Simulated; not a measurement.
LaAs: levels along high-symmetry lines

```xyz
2
Lattice="0.0000 3.0625 3.0625 3.0625 0.0000 3.0625 3.0625 3.0625 0.0000" Properties=species:S:1:pos:R:3 pbc="T T T"
La    0.0000    0.0000    0.0000
As    3.0625    3.0625    3.0625
```

Atom numbers follow the list: La1, As2.

The cell is COD entry 9008656, as deposited and not checked against the literature; nothing was relaxed.

No spin–orbit coupling, which matters for the heavy atoms here.

Method: DFT, PBE, all-electron LAPW, scalar-relativistic.

Settings: a Γ-centred 12×12×12 k mesh, Fermi–Dirac smearing of 0.05 eV, basis error target 1 meV/atom, no spin polarisation.

Points in fractions of the reciprocal vectors of this cell: Γ (0, 0, 0), X (0.5, 0, 0.5), U (0.625, 0.25, 0.625), K (0.375, 0.375, 0.75), L (0.5, 0.5, 0.5), W (0.5, 0.25, 0.75). The path joins them by straight lines in the order Γ–X–U–K–Γ–L–W–X; legs that retrace an earlier one aren't tabulated. Energies are in eV from the Fermi level.

(1) Metal or insulator at this level of theory?

(2) Tabulate bands 24 to 29, counted from the lowest band of the run, along the path.

Results:

(1) No gap opens: metallic or semimetallic.

(2) 
```tsv
k (1/Å)	point	band 24	band 25	band 26	band 27	band 28	band 29
0.00	Γ	0.09	0.09	0.09	1.65	1.65	1.65
0.26		-1.15	-0.13	-0.13	1.19	2.11	2.11
0.51		-2.11	-0.31	-0.31	0.50	2.57	2.57
0.77		-1.71	-0.26	-0.26	0.01	2.63	2.67
1.03	X	-1.11	-0.19	-0.19	-0.17	2.64	2.68
1.12		-1.12	-0.53	-0.26	0.14	2.64	2.67
1.21		-1.13	-0.92	-0.46	0.47	2.63	2.65
1.30		-1.33	-1.16	-0.73	0.84	2.61	2.62
1.39	U	-1.74	-1.18	-1.00	1.26	2.58	2.58
1.55		-1.94	-1.20	-1.15	1.64	2.41	2.64
1.70		-2.03	-1.22	-1.21	2.08	2.12	2.67
1.86		-1.94	-1.20	-1.15	1.64	2.41	2.64
2.02	K	-1.74	-1.18	-1.00	1.26	2.58	2.58
2.29		-2.56	-1.54	-1.15	2.31	2.36	2.43
2.56		-2.28	-1.42	-0.83	1.91	2.15	2.54
2.83		-1.01	-0.64	-0.25	1.63	1.80	2.12
3.10	Γ	0.09	0.09	0.09	1.65	1.65	1.65
3.33		-0.67	-0.36	-0.36	1.64	1.84	1.84
3.55		-1.89	-1.07	-1.07	1.75	2.23	2.23
3.77		-2.84	-1.57	-1.57	2.07	2.48	2.48
3.99	L	-3.21	-1.75	-1.75	2.27	2.54	2.54
4.17		-3.02	-1.66	-1.64	2.24	2.48	2.54
4.36		-2.55	-1.44	-1.41	2.14	2.31	2.59
4.54		-2.03	-1.22	-1.21	2.08	2.12	2.67
4.72	W	-1.77	-1.15	-1.15	2.06	2.06	2.70
4.85		-1.58	-1.17	-1.06	1.54	2.39	2.69
4.97		-1.15	-1.07	-0.88	0.93	2.56	2.67
5.10		-1.12	-0.59	-0.48	0.33	2.63	2.67
5.23	X	-1.11	-0.19	-0.19	-0.17	2.64	2.68
```

Time and hardware: the run behind this (2 atoms in its input) took 9.5 s on one thread (processor not recorded). The program was a development build.
